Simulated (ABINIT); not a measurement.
The system is LaSe.

```
La Se
1.0
     0.00000    3.03000    3.03000
     3.03000    0.00000    3.03000
     3.03000    3.03000    0.00000
La Se
1 1
Cartesian
  0.0000 0.0000 0.0000
  3.0300 3.0300 3.0300
```

Base run:

```yaml
Program: ABINIT 10.8.3 (patched build)
Functional: PBEsol
Potentials_or_basis: JTH PAW PBE v2.0
Cutoff: 680 eV
k_mesh: 10 × 10 × 10
Occupations: fermi-dirac, width 0.05 eV
Spin: no spin polarisation
```

Its results: band gap on the k mesh none (metal or under the smearing width); pressure -1.3 GPa.

Task: The run is repeated on the same cell with these changes: functional from PBEsol to PBE. What comes out?

Result: Band gap on the k mesh none (metal or under the smearing width); pressure 1.8 GPa.

PBE binds less tightly than PBEsol, so the same cell stands under more pressure.

Caveats: the PAW data sets were made with another functional, which shifts forces and pressure a little (some runs).

Wall times with 2 atoms in the input: PBE single point, 58 s; PBEsol single point, 61 s. They ran on one thread of Arm Neoverse V1. Launch command: `abinit run.abi > log 2>&1`. Each time covers all that its run computed. The hosts were shared, so the times are rough.
